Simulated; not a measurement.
# Relaxing TiH2

Theory: DFT r2SCAN, scalar-relativistic, plane waves, PAW. (500 eV cutoff, 16×16×16 k-mesh, Gaussian smearing of 0.10 eV, no spin polarisation)

What was changed in VH2: V → Ti on all its sites, cell and atoms relaxed.

Command:

```bash
dft run input.yaml --threads 1 --pin off --max-ram 2560MiB --backend cpu --events-out ev --progress --plain --runs-dir out
```

Input:

```yaml
crystal:
  lattice:
    - [0.0, 2.2037780893, 2.2037780893]
    - [2.2037780893, 0.0, 2.2037780893]
    - [2.2037780893, 2.2037780893, 0.0]
  atoms:
    - { symbol: Ti, position: [0.0, 0.0, 0.0] }
    - { symbol: H, position: [0.25, 0.25, 0.25] }
    - { symbol: H, position: [0.75, 0.75, 0.75] }
basis:
  ecutwfc: 500
kpoints:
  mp_grid: { grid: [16, 16, 16] }
hamiltonian:
  xc: r2scan
scf:
  occupations: { method: gaussian, width: 0.1 }
output:
  forces: true
  stress: true
  eigenvalues: true
relax:
  adjacent_minimum: "off"
  f_tol: 0.01
  max_steps: 60
  cell: { stress_tol: 0.1 }
```

F is the free energy. Steps run on the plane waves of an earlier cell, but the last one, and at times one on the way, on a freshly chosen basis, so a repeated geometry can differ a little in energy.

Steps:

| step | F − F(1) (eV) | largest force component (eV/Å) | V (Å³/atom) | P (GPa) |
| --- | --- | --- | --- | --- |
| 1 | 0.0000 | 0.000 | 7.135 | -0.30 |
| 2 | -0.0001 | 0.000 | 7.115 | 0.12 |
| 3 | -0.0001 | 0.000 | 7.121 | 0.00 |
| 4 | 0.0000 | 0.000 | 7.121 | 0.00 |

Relaxed structure:

```yaml
crystal:
  lattice:
    - [0.00000, 2.20229, 2.20229]
    - [2.20229, 0.00000, 2.20229]
    - [2.20229, 2.20229, 0.00000]
  atoms:
    - { symbol: Ti, position: [0.00000, 0.00000, 0.00000] }
    - { symbol: H, position: [0.25000, 0.25000, 0.25000] }
    - { symbol: H, position: [0.75000, 0.75000, 0.75000] }
```

Symmetry: Fm-3m, No. 225, cubic system. Conventional cell: a = 4.405 Å, b = 4.405 Å, c = 4.405 Å, α = 90.00°, β = 90.00°, γ = 90.00°. Ti (site symmetry m-3m) is surrounded by 8 H at 1.91 Å. H (site symmetry -43m) has 4 Ti at 1.91 Å as nearest neighbours.

The run converged. It took 15 s on 1 thread of Arm Neoverse V2 (shared host), peak memory 0.4 GiB.